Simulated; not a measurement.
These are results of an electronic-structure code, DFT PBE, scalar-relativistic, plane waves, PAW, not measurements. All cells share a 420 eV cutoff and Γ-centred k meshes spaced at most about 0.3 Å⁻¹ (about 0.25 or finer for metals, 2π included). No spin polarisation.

All energies are static (0 K, no zero-point motion).

Compare these two cells of Bi4Se3, each relaxed at this level.

A.

```
Bi Se
1.0
    -3.67268    3.67268    3.67268
     3.67268   -3.67268    3.67268
     3.67268    3.67268   -3.67268
Bi Se
4 3
Direct
  0.50000 0.50000 0.50000
  0.00000 0.00000 0.50000
  0.00000 0.50000 0.00000
  0.50000 0.00000 0.00000
  0.00000 0.50000 0.50000
  0.50000 0.00000 0.50000
  0.50000 0.50000 0.00000
```

B.

```
Bi Se
1.0
     2.15716    1.24544   13.83869
    -2.15716    1.24544   13.83869
     0.00000   -2.49088   13.83869
Bi Se
4 3
Direct
  0.28836 0.28836 0.28836
  0.71164 0.71164 0.71164
  0.14560 0.14560 0.14560
  0.85440 0.85440 0.85440
  0.00000 0.00000 0.00000
  0.41502 0.41502 0.41502
  0.58498 0.58498 0.58498
```

Task: Which would you expect to be lower, and how large is the difference?

Result: B is lower, by 0.30 eV/atom. A has space group Im-3m (No. 229), 28.3 Å³/atom and no gap on its mesh; B has space group R-3m (No. 166), 31.9 Å³/atom and no gap. Counting Se atoms around Bi (those within 1.25 times the shortest such distance or 1.15 times the sum of covalent radii; the shortest distance is added where it is long for a bond; a slash parts the counts of unlike sites), A has Bi 6 from 3.2 Å and B has Bi 3 from 3.6 Å/6. The lower one is the more open, so pressure narrows the difference. Origin: A, invented; B, reached from a cell as deposited in COD, among other starts.

These runs have no spin–orbit coupling, which can matter for Bi. Cells relaxed within their symmetry can be saddle points.

The layered cell wins by 0.30 eV/atom, most likely because it lets bismuth take on two distinct bonding roles. B stacks Bi₂Se₃-type quintuple layers with bismuth bilayers: Bi in the former is formally trivalent and sixfold coordinated by Se, while Bi in the latter is close to elemental and held by covalent Bi–Bi bonds. Its three Se neighbours at 3.6 Å are weak interlayer contacts, not ordinary bonds. A instead makes all Bi equivalent, forcing a fractional average oxidation state, and offers neither short Bi–Bi bonds nor the near-right-angled geometry that suits Bi p orbitals. Its denser packing evidently doesn't make up for this.

The larger volume of B reflects the spaces between its layers, which PBE without a dispersion correction probably makes too wide. The absence of a gap fits the known semimetallic character of layered Bi₄Se₃, but doesn't by itself distinguish a semimetal from an ordinary metal. The comparison leaves open whether B is stable against separation into Bi₂Se₃ and bismuth.
